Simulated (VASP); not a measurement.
Crystal: TaRu.

```xyz
2
Lattice="3.0563 0.0000 0.0000 0.0000 3.0563 0.0000 0.0000 0.0000 3.4226" Properties=species:S:1:pos:R:3 pbc="T T T"
Ta    1.5282    1.5282    1.7113
Ru    0.0000    0.0000    0.0000
```

- Program: VASP 6.6.1
- Task: relaxation of cell and atoms
- Functional: PBEsol
- Potentials or basis: VASP PAW PBE potentials, release 64 (Ta_pv, Ru_pv)
- Cutoff: 600 eV
- k mesh: 14 × 14 × 12
- Occupations: gaussian, width 0.1 eV
- Spin: no spin polarisation

At the start: pressure -8.1 GPa; volume 15.99 Å³/atom.

Task: How do energy, volume and symmetry change on relaxing?

Result: Over 4 steps the energy falls by 12.8 meV/atom and the volume is 15.49 Å³/atom (-3.1 %); space group P4/mmm (No. 123, to 0.05 Å).

Step by step:
| step | energy change (eV) | largest force (eV/Å) | pressure (GPa) | volume (Å³) |
| --- | --- | --- | --- | --- |
| 1 | 0.0000 | 0.0000 | -8.06 | 31.97 |
| 2 | 0.1924 | 0.0000 | 29.15 | 28.39 |
| 3 | -0.0255 | 0.0000 | -0.30 | 31.02 |
| 4 | -0.0256 | 0.0000 | -0.02 | 30.99 |

Final structure:
```
Ta Ru
1.0
     3.02446    0.00000    0.00000
     0.00000    3.02446    0.00000
     0.00000    0.00000    3.38762
Ta Ru
1 1
Cartesian
  1.5122 1.5122 1.6938
  0.0000 0.0000 0.0000
```

Caveat: the PAW data sets were made with another functional, which shifts forces and pressure a little.

The PBEsol cell relaxation behind this (2 atoms in its input) took 2.9 min of wall time on one MPI rank of AMD EPYC 9R45 (Zen 5). Launch command: `mpirun -np 1 vasp_std > vasp.out`. The host was shared with other jobs, which can slow a run.
